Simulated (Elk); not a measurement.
# HgTe (Coloradoite) (F-43m) in Elk: reference runs

Aim: a first look at HgTe (Coloradoite) with PBEsol, on the cell as given and on a disturbed one.

All numbers are computed with Elk 11.2.3 (patched build); they aren't measurements. Logs are shortened: lines on timing, memory, paths and dates and some standing lists are left out, and cuts for length are marked.

**1. Starting point**

It takes space group F-43m (No. 216, cubic). Conventional cell: a = 6.429 Å, b = 6.429 Å, c = 6.429 Å, α = 90.00°, β = 90.00°, γ = 90.00°. Hg (site symmetry -43m) has 4 Te at 2.78 Å as nearest neighbours. Around Te (site symmetry -43m) lie 4 Hg at 2.78 Å.

**2. Single point, PBEsol**

elk.in reads:

```
tasks
  0
  33
  43
  53

xctype
  22

rgkmax
  10.0

gmaxvr
  20.0

lmaxapw
  10

lmaxo
  8

nrmtscf
  1.5

nxlo
  2

lorbcnd
  .true.

nempty
  8

epspot
  1e-06

epsengy
  1e-05

maxscl
  120

stype
  3

swidth
  0.001837466

tforce
  .true.

plot3d
  0 0 0
  1 0 0
  0 1 0
  0 0 1
  23 23 23

tshift
  .false.

sppath
  './'

avec
  0.00000000000 6.07452462761 6.07452462761
  6.07452462761 0.00000000000 6.07452462761
  6.07452462761 6.07452462761 0.00000000000

atoms
  2
  'Hg.in'
  1
  0.0000000000 0.0000000000 0.0000000000   0.000 0.000 0.000
  'Te.in'
  1
  0.7500000000 0.7500000000 0.7500000000   0.000 0.000 0.000

ngridk
  7 7 7
```

Hg.in reads:

```
 'Hg'                                       : spsymb
 'mercury'                                  : spname
  -80.0000                                  : spzn
   365653.2015                              : spmass
  0.223607E-06    2.5600    36.5968    700    : rminsp, rmt, rmaxsp, nrmt
  22                                        : nstsp
   1   0   1   2.00000  T                   : nsp, lsp, ksp, occsp, spcore
   2   0   1   2.00000  T
   2   1   1   2.00000  T
   2   1   2   4.00000  T
   3   0   1   2.00000  T
   3   1   1   2.00000  T
   3   1   2   4.00000  T
   3   2   2   4.00000  T
   3   2   3   6.00000  T
   4   0   1   2.00000  T
   4   1   1   2.00000  T
   4   1   2   4.00000  T
   4   2   2   4.00000  T
   4   2   3   6.00000  T
   4   3   3   6.00000  T
   4   3   4   8.00000  T
   5   0   1   2.00000  T
   5   1   1   2.00000  F
   5   1   2   4.00000  F
   5   2   2   4.00000  F
   5   2   3   6.00000  F
   6   0   1   2.00000  F
   1                                        : apword
    0.1500   0  F                           : apwe0, apwdm, apwve
   0                                        : nlx
   5                                        : nlorb
   0   2                                    : lorbl, lorbord
    0.1500   0  F                           : lorbe0, lorbdm, lorbve
    0.1500   1  F
   1   2                                    : lorbl, lorbord
    0.1500   0  F                           : lorbe0, lorbdm, lorbve
    0.1500   1  F
   2   2                                    : lorbl, lorbord
    0.1500   0  F                           : lorbe0, lorbdm, lorbve
    0.1500   1  F
   1   2                                    : lorbl, lorbord
    0.1500   0  F                           : lorbe0, lorbdm, lorbve
   -2.2710   0  T
   2   2                                    : lorbl, lorbord
    0.1500   0  F                           : lorbe0, lorbdm, lorbve
   -0.3442   0  T
```

Te.in reads:

```
 'Te'                                       : spsymb
 'tellurium'                                : spname
  -52.0000                                  : spzn
   232600.5708                              : spmass
  0.277350E-06    2.3700    40.9670    600    : rminsp, rmt, rmaxsp, nrmt
  17                                        : nstsp
   1   0   1   2.00000  T                   : nsp, lsp, ksp, occsp, spcore
   2   0   1   2.00000  T
   2   1   1   2.00000  T
   2   1   2   4.00000  T
   3   0   1   2.00000  T
   3   1   1   2.00000  T
   3   1   2   4.00000  T
   3   2   2   4.00000  T
   3   2   3   6.00000  T
   4   0   1   2.00000  T
   4   1   1   2.00000  T
   4   1   2   4.00000  T
   4   2   2   4.00000  F
   4   2   3   6.00000  F
   5   0   1   2.00000  F
   5   1   1   2.00000  F
   5   1   2   2.00000  F
   1                                        : apword
    0.1500   0  F                           : apwe0, apwdm, apwve
   0                                        : nlx
   5                                        : nlorb
   0   2                                    : lorbl, lorbord
    0.1500   0  F                           : lorbe0, lorbdm, lorbve
    0.1500   1  F
   1   2                                    : lorbl, lorbord
    0.1500   0  F                           : lorbe0, lorbdm, lorbve
    0.1500   1  F
   2   2                                    : lorbl, lorbord
    0.1500   0  F                           : lorbe0, lorbdm, lorbve
    0.1500   1  F
   2   2                                    : lorbl, lorbord
    0.1500   0  F                           : lorbe0, lorbdm, lorbve
   -1.5022   0  T
   0   2                                    : lorbl, lorbord
    0.1500   0  F                           : lorbe0, lorbdm, lorbve
   -0.5594   0  T
```

Potentials or basis: APW+lo converged.

Started as:

```
$ OMP_NUM_THREADS=2 elk
```

INFO.OUT:

```text
┌─────────────────────────┐
│ Elk code version 11.2.3 │
└─────────────────────────┘

All units are atomic (Hartree, Bohr, etc.)

┌─────────────────────────────────────────────────┐
│ Ground-state run starting from atomic densities │
└─────────────────────────────────────────────────┘

Lattice vectors :
   0.000000000       6.074524628       6.074524628
   6.074524628       0.000000000       6.074524628
   6.074524628       6.074524628       0.000000000

Reciprocal lattice vectors :
 -0.5171750624      0.5171750624      0.5171750624
  0.5171750624     -0.5171750624      0.5171750624
  0.5171750624      0.5171750624     -0.5171750624

Unit cell volume      :    448.2980885
Brillouin zone volume :   0.5533153493

Muffin-tin inner radius fraction :   0.1000000000E-01

Nuclei treated as point charges

Species : 1 (Hg)
 parameters loaded from : Hg.in
 name : mercury
 nuclear charge    :   -80.00000000
 electronic charge :    80.00000000
 atomic mass :    365653.2015
 muffin-tin radius :    2.560000000
 number of radial points in muffin-tin :   1049
 inner part over the whole radius :   0.9953850989E-02
 number on inner part of muffin-tin    :    759
 approximate nuclear radius :   0.1038385165E-03
 number of mesh points to nuclear radius :    413
 atomic positions (lattice), magnetic fields (Cartesian) :
  1 :   0.00000000  0.00000000  0.00000000    0.00000000  0.00000000  0.00000000

Species : 2 (Te)
 parameters loaded from : Te.in
 name : tellurium
 nuclear charge    :   -52.00000000
 electronic charge :    52.00000000
 atomic mass :    232600.5708
 muffin-tin radius :    2.370000000
 number of radial points in muffin-tin :    897
 inner part over the whole radius :   0.9840002498E-02
 number on inner part of muffin-tin    :    644
 approximate nuclear radius :   0.8944870508E-04
 number of mesh points to nuclear radius :    339
 atomic positions (lattice), magnetic fields (Cartesian) :
  1 :   0.75000000  0.75000000  0.75000000    0.00000000  0.00000000  0.00000000

Total number of atoms per unit cell :    2
Total muffin-tin volume :    126.0376353
 ratio of muffin-tin to unit cell volume :   0.2811469388

Spin treatment :
 spin-unpolarised

Number of Bravais lattice symmetries :   48
Number of crystal symmetries         :   24
Crystal has no inversion symmetry
Complex Hermitian eigensolver will be used

k-point grid :      7     7     7
k-point offset :    0.000000000       0.000000000       0.000000000
k-point set is reduced with full crystal symmetry group
Total number of k-points :       30

Muffin-tin radius times maximum |G+k| :    10.00000000
 using average radius
Maximum |G+k| for APW functions       :    4.056795132
Maximum (1/2)|G+k|²                   :    8.228793371
Maximum |G| for potential and density :    20.00000000
Constant for pseudocharge density :   13
 order of it for each species :   20  20
 order of it for pair densities of each species (exact exchange by exxq0 0: 22) :   20  18
Radial integration step length :    1

G-vector grid sizes :     56    56    56
Number of G-vectors :    60495

Maximum angular momentum used for
 APW functions            :   10
 outer part of muffin-tin :    8
 inner part of muffin-tin :    2

Total nuclear charge    :   -132.0000000
Total core charge       :    98.00000000
Total valence charge    :    34.00000000
Total excess charge     :    0.000000000
Total electronic charge :    132.0000000

Effective Wigner radius, rₛ :   0.9324698151

Number of empty states         :     16
Total number of valence states :     34
Total number of core states    :     98

Conduction state local-orbitals added automatically
Third-order local-orbitals added for an l without core states : F
Total number of local-orbitals :    226

Exchange-correlation functional :     22     0     0
 PBEsol, Phys. Rev. Lett. 100, 136406 (2008)
 gradient requirement :    1
 generalised gradient approximation (GGA)

Smearing type :    3
[... 16 lines left out ...]

Energies :
 Fermi                       :     0.59062583856173E-01
 sum of occupied eigenvalues :     -16256.478010352
 electron kinetic            :      29860.540089737
 core electron kinetic       :      29489.735949680
 Coulomb                     :     -55770.222802382
 Coulomb potential           :     -45404.379162427
 nuclear-nuclear             :     -1992.4477453479
 electron-nuclear            :     -62181.596822885
 Madelung                    :     -33068.033221169
 xc potential                :     -712.63893766201
 exchange                    :     -532.66332017998
 correlation                 :     -8.6823368518196
 electron entropic           :    -0.24916521877286E-04
 total energy                :     -26451.028394594

Density of states at Fermi energy :    2.257449788
 (states/Hartree/unit cell)

Estimated indirect band gap :   0.2896084942E-01
 from k-point 1 to k-point 2
Estimated direct band gap   :   0.3756219875E-01
 at k-point 2

Charges :
 core                        :    98.00000000
 valence                     :    34.00000000
 interstitial                :    4.398404863
 muffin-tins (core leakage)
  species : 1 (Hg)
   atom 1                    :    78.24959094     (  0.2922989864E-03)
  species : 2 (Te)
   atom 1                    :    49.35200420     (  0.1482112939E-02)
 total in muffin-tins        :    127.6015951
 total calculated charge     :    131.9983229
 total charge                :    132.0000000
 error                       :   0.1677109068E-02

┌─────────────────┐
│ Loop number : 2 │
└─────────────────┘

Energies :
 Fermi                       :     0.60028555736909E-01
 sum of occupied eigenvalues :     -16256.473969474
 electron kinetic            :      29860.211727068
 core electron kinetic       :      29489.451940343
 Coulomb                     :     -55770.355913963
 Coulomb potential           :     -45404.232943641
 nuclear-nuclear             :     -1992.4477453479
 electron-nuclear            :     -62182.007186272
 Madelung                    :     -33068.239442143
 xc potential                :     -712.45275290131
 exchange                    :     -532.66965985512
 correlation                 :     -8.6824345768889
 electron entropic           :    -0.24919427782297E-04
 total energy                :     -26451.496306246

Density of states at Fermi energy :    2.257562952
 (states/Hartree/unit cell)

Estimated indirect band gap :   0.2894364200E-01
 from k-point 1 to k-point 7
Estimated direct band gap   :   0.3754394311E-01
 at k-point 7

Charges :
 core                        :    98.00000000
 valence                     :    34.00000000
 interstitial                :    4.396142435
 muffin-tins (core leakage)
  species : 1 (Hg)
   atom 1                    :    78.25406145     (  0.2918688925E-03)
  species : 2 (Te)
   atom 1                    :    49.34979611     (  0.1481973191E-02)
 total in muffin-tins        :    127.6038576
 total calculated charge     :    131.9983233
 total charge                :    132.0000000
 error                       :   0.1676714907E-02

RMS change in Kohn-Sham potential (target) :   0.1447399985     (  0.1000000000E-05)
Absolute change in total energy (target)   :   0.4679116523     (  0.1000000000E-04)

[... 13 loops left out; their totals and residuals stand in TOTENERGY.OUT and RMSDVS.OUT ...]

┌──────────────────┐
│ Loop number : 16 │
└──────────────────┘

Energies :
 Fermi                       :     0.17790740066523
 sum of occupied eigenvalues :     -16245.673554052
 electron kinetic            :      29865.617462022
 core electron kinetic       :      29490.828087746
 Coulomb                     :     -55774.533045977
 Coulomb potential           :     -45398.253325944
 nuclear-nuclear             :     -1992.4477453479
 electron-nuclear            :     -62195.961725647
 Madelung                    :     -33075.406383005
 xc potential                :     -713.03769012965
 exchange                    :     -532.89160677712
 correlation                 :     -8.6860940959988
 electron entropic           :    -0.25120660378048E-04
 total energy                :     -26450.493309949

Density of states at Fermi energy :    2.265254299
 (states/Hartree/unit cell)

Estimated indirect band gap :   0.2424072188E-01
 from k-point 1 to k-point 5
Estimated direct band gap   :   0.3457287105E-01
 at k-point 2

Charges :
 core                        :    98.00000000
 valence                     :    34.00000000
 interstitial                :    4.306264630
 muffin-tins (core leakage)
  species : 1 (Hg)
   atom 1                    :    78.42692097     (  0.2758444225E-03)
  species : 2 (Te)
   atom 1                    :    49.26681440     (  0.1452133446E-02)
 total in muffin-tins        :    127.6937354
 total calculated charge     :    131.9983490
 total charge                :    132.0000000
 error                       :   0.1651013378E-02

RMS change in Kohn-Sham potential (target) :   0.2858137671E-07 (  0.1000000000E-05)
Absolute change in total energy (target)   :   0.7675873348E-05 (  0.1000000000E-04)

Convergence targets achieved

┌──────────────────┐
│ Loop number : 17 │
└──────────────────┘

Energies :
 Fermi                       :     0.17790741778793
 sum of occupied eigenvalues :     -16245.673552596
 electron kinetic            :      29865.617463402
 core electron kinetic       :      29490.828088941
 Coulomb                     :     -55774.533047089
 Coulomb potential           :     -45398.253326803
 nuclear-nuclear             :     -1992.4477453479
 electron-nuclear            :     -62195.961726933
 Madelung                    :     -33075.406383688
 xc potential                :     -713.03768919536
 exchange                    :     -532.89160679053
 correlation                 :     -8.6860940963720
 electron entropic           :    -0.25120660152473E-04
 total energy                :     -26450.493309695

Density of states at Fermi energy :    2.265254291
 (states/Hartree/unit cell)

Estimated indirect band gap :   0.2424071794E-01
 from k-point 1 to k-point 4
Estimated direct band gap   :   0.3457286951E-01
 at k-point 2

Charges :
 core                        :    98.00000000
 valence                     :    34.00000000
 interstitial                :    4.306264658
 muffin-tins (core leakage)
  species : 1 (Hg)
   atom 1                    :    78.42692096     (  0.2758444157E-03)
  species : 2 (Te)
   atom 1                    :    49.26681438     (  0.1452133448E-02)
 total in muffin-tins        :    127.6937353
 total calculated charge     :    131.9983490
 total charge                :    132.0000000
 error                       :   0.1651013367E-02

┌──────────────────────────────┐
│ Self-consistent loop stopped │
└──────────────────────────────┘

Warning : core states of species 1 leak from the muffin-tin :   0.2758444157E-03

Warning : core states of species 2 leak from the muffin-tin :   0.1452133448E-02

Wrote STATE.OUT

Warning : forces can be off the total's slope at a low rgkmax or by a GGA

Forces :
 species :    1 (Hg)
  atom :    1
   Hellmann-Feynman          :     0.00000000    0.00000000    0.00000000
   IBS                       :    -0.00000000   -0.00000000   -0.00000000
   total force               :    -0.00000000    0.00000000    0.00000000
   total magnitude           :     0.00000000
 species :    2 (Te)
  atom :    1
   Hellmann-Feynman          :    -0.00000000    0.00000000    0.00000000
   IBS                       :     0.00000000   -0.00000000   -0.00000000
   total force               :     0.00000000   -0.00000000   -0.00000000
   total magnitude           :     0.00000000
```

Wall time 2.9 min (2 threads of Arm Neoverse V1, shared host); peak memory 0.27 GiB.

Results:

- Free energy: -719754.5898 eV
- Band gap on the k mesh: none (metal or under the smearing width)
- Density of states at the Fermi level: 0.08 states/eV per cell

Caveat: forces at this basis size can be off by some per cent; some core charge leaks from the spheres. Spin-orbit coupling is left out, which matters for the levels of Hg, Te.

**3. Single point, PBEsol (atoms moved at random, drawn with an rms of 0.05 Å)**

elk.in reads:

```
tasks
  0

xctype
  22

rgkmax
  10.0

gmaxvr
  20.0

lmaxapw
  10

lmaxo
  10

nrmtscf
  1.5

nxlo
  2

lorbcnd
  .true.

nempty
  8

epspot
  1e-06

epsengy
  1e-05

maxscl
  120

stype
  3

swidth
  0.001837466

tforce
  .true.

sppath
  './'

avec
  0.00000000000 6.07452462761 6.07452462761
  6.07452462761 0.00000000000 6.07452462761
  6.07452462761 6.07452462761 0.00000000000

atoms
  2
  'Hg.in'
  1
  -0.0026330000 0.0031470000 -0.0044180000   0.000 0.000 0.000
  'Te.in'
  1
  0.7487260000 0.7522630000 0.7492080000   0.000 0.000 0.000

ngridk
  7 7 7
```

Hg.in: that of step 2 with these lines changed.

```diff
@@ -4,3 +4,3 @@
    365653.2015                              : spmass
-  0.223607E-06    2.5600    36.5968    700    : rminsp, rmt, rmaxsp, nrmt
+  0.223607E-06    2.5400    36.5968    700    : rminsp, rmt, rmaxsp, nrmt
   22                                        : nstsp
```

Te.in: that of step 2 with these lines changed.

```diff
@@ -4,3 +4,3 @@
    232600.5708                              : spmass
-  0.277350E-06    2.3700    40.9670    600    : rminsp, rmt, rmaxsp, nrmt
+  0.277350E-06    2.3600    40.9670    600    : rminsp, rmt, rmaxsp, nrmt
   17                                        : nstsp
```

Potentials or basis: APW+lo converged.

Started as:

```
$ OMP_NUM_THREADS=2 elk
```

Wall time 34 min (2 threads of Arm Neoverse V1, shared host); peak memory 0.49 GiB.

Results (log left out):

```yaml
Free_energy: -719754.5894 eV
Largest_force: 0.075 eV/Å
Band_gap_on_the_k_mesh: none (metal or under the smearing width)
Density_of_states_at_the_Fermi_level: 0.08 states/eV per cell
```

Forces on the atoms (eV/Å):
```
Hg   0.036  0.065  0.009
Te  -0.036 -0.065 -0.009
```

Levels at points of the mesh, in eV from the Fermi level:
| k point | band 13 | band 14 | band 15 | band 16 | band 17 | band 18 | band 19 | band 20 | band 21 | band 22 |
| --- | --- | --- | --- | --- | --- | --- | --- | --- | --- | --- |
| (0.00, 0.00, 0.00) | -6.93 | -6.93 | -0.81 | -0.05 | -0.04 | -0.03 | 4.12 | 4.13 | 4.14 | 6.25 |

Caveat: forces at this basis size can be off by some per cent; some core charge leaks from the spheres.
